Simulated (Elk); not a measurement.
# ThP (Fm-3m) in Elk: a series of runs

Aim: see how the results for ThP move with the level of theory and the settings. Levels: RPBE+D3, RPBE+D3(BJ), RPBE+D4. Tasks: equation of state.

All numbers are computed with Elk 11.2.3 (patched build); they aren't measurements. Logs are shortened: lines on timing, memory, paths and dates and some standing lists are left out, and cuts for length are marked.

### Step 1. The structure

The structure is cubic, space group Fm-3m (No. 225). The conventional cell has a = 5.824 Å, b = 5.824 Å, c = 5.824 Å, α = 90.00°, β = 90.00°, γ = 90.00°. Th (site symmetry m-3m) has 6 P at 2.91 Å as nearest neighbours. P (site symmetry m-3m) is surrounded by 6 Th at 2.91 Å.

### Step 2. Equation of state, RPBE+D3

Input file run.py:

```python
from ase.io import read
from dftd3.ase import DFTD3
from dftd4.ase import DFTD4
from ase.calculators.elk import ELK, ElkProfile

atoms = read("ThP.xyz", format="extxyz")
params = {
    'tasks': [[0]],
    'xctype': [100, 117, 130],
    'ngridk': [6, 6, 6],
    'rgkmax': 8.0,
    'gmaxvr': 14.0,
    'lmaxapw': 9,
    'lmaxo': 8,
    'nrmtscf': 1.5,
    'nempty': 8,
    'epspot': 1e-06,
    'epsengy': 1e-05,
    'maxscl': 120,
    'stype': 3,
    'swidth': 0.001837466,
    'tforce': True,
}
atoms.calc = ELK(profile=ElkProfile(command="elk", sppath="./"), directory=".", **params)
print("forces (eV/A)")
print(atoms.get_forces().round(5))
print("energy (eV)", atoms.get_potential_energy())
for name, calc in [('D3', DFTD3(method='rpbe', damping='d3zero')), ('D3(BJ)', DFTD3(method='rpbe', damping='d3bj')), ('D4', DFTD4(method='rpbe'))]:
    copy = atoms.copy()
    copy.calc = calc
    print("dispersion", name, "energy (eV)", copy.get_potential_energy())
print("Fermi level (eV)", atoms.calc.get_fermi_level())
```

Potentials or basis: APW+lo.

The run is started by

```
OMP_NUM_THREADS=4 python run.py
```

standard output:

```text
volume (A^3/atom)  free energy (eV/atom)
23.70529  -365715.637037
24.19915  -365715.653577
24.69301  -365715.662080
25.18687  -365715.663779
25.68074  -365715.658603
26.17460  -365715.648020
```

output_name:

```text
standard output
```

Wall time 79 s (4 threads of Arm Neoverse N1, shared host).

Results:

```yaml
Equilibrium_volume: "25.05 Å³/atom (rough: see the caveat)"
Bulk_modulus: 109 GPa (rough)
```

Energy against volume, from the lowest point:
| volume (Å³/atom) | energy (meV/atom) |
| --- | --- |
| 23.705 | 26.74 |
| 24.199 | 10.20 |
| 24.693 | 1.70 |
| 25.187 | 0.00 |
| 25.681 | 5.18 |
| 26.175 | 15.76 |

Caveat: the basis is too light for moduli; spin-orbit coupling is left out, which moves the levels of the heavy elements.

### Step 3. Equation of state, RPBE+D3(BJ)

run.py is that of step 2.

Potentials or basis: APW+lo.

The run is started by

```
OMP_NUM_THREADS=4 python run.py
```

Wall time 79 s (4 threads of Arm Neoverse N1, shared host).

Results (log left out):

```yaml
Equilibrium_volume: outside the volumes run
```

Energy against volume, from the lowest point:
| volume (Å³/atom) | energy (meV/atom) |
| --- | --- |
| 23.705 | 0.00 |
| 24.199 | 55.62 |
| 24.693 | 117.02 |
| 25.187 | 183.08 |
| 25.681 | 253.94 |
| 26.175 | 328.21 |

Caveat: spin-orbit coupling is left out, which moves the levels of the heavy elements.

### Step 4. Equation of state, RPBE+D4

run.py is that of step 3.

The run is started by

```
OMP_NUM_THREADS=4 python run.py
```

It took 79 s on 4 threads of Arm Neoverse N1, shared host.

It converged, with:

* Equilibrium volume: 24.43 Å³/atom (rough: see the caveat)
* Bulk modulus: 119 GPa (rough)

Energy against volume, from the lowest point:
```
volume (Å³/atom)  energy (meV/atom)
          23.705               7.54
          24.199               0.00
          24.693               0.37
          25.187               7.41
          25.681              21.17
          26.175              40.21
```

Caveat: the basis is too light for moduli; spin-orbit coupling is left out, which moves the levels of the heavy elements.
